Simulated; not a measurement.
# Two-dimensional strain map in AlP

These are results of an electronic-structure code, DFT PBEsol, scalar-relativistic, plane waves, PAW, not measurements. Settings: plane waves to 420 eV, k-mesh 9×9×4 (Γ-centred), Gaussian smearing 0.05 eV. No spin polarisation. Energies are free energies at this smearing, counted from the undisturbed cell; pressure is positive in compression.

Zero of the scan (as given, not relaxed at this level; it stands at -0.1 GPa; this wurtzite form isn't the usual structure):

```
CELL_PARAMETERS angstrom
3.86348 0.00000 0.00000
-1.93174 3.34587 0.00000
0.00000 0.00000 6.34144
ATOMIC_POSITIONS crystal
Al 0.33333 0.66667 0.00007
Al 0.66667 0.33333 0.50007
P 0.33333 0.66667 0.37493
P 0.66667 0.33333 0.87493
```

The cell is strained by p along both x and y and by q along z, fractional coordinates fixed. Points are written (p, q).

Energy above the undisturbed cell in meV/atom (a dash: not computed):

```csv
p \ q,-0.080,-0.040,0.000,0.040,0.080
-0.080,406.6,?,236.5,226.6,247.9
-0.040,186.0,–,?,–,96.3
0.000,107.0,23.2,0.0,19.5,?
0.040,129.8,–,43.8,–,129.6
0.080,?,160.0,154.5,189.7,252.8
```

(1) Fill in the withheld energies.

## Answers

(1) (-0.080, -0.040): 290.6; (-0.040, 0.000): 51.8; (0.000, 0.080): 68.5; (0.080, -0.080): 223.6.

Time and hardware: 21 of the runs behind this (PBEsol single point; inputs of 4 atoms) took 4 to 7 s of wall time each (median 5.4 s), on one thread (processor not recorded). Launch command: `dft run input.yaml --threads 1 --pin off --max-ram 1228MiB --backend cpu --events-out ev --progress --plain --runs-dir out`. The program was a development build.
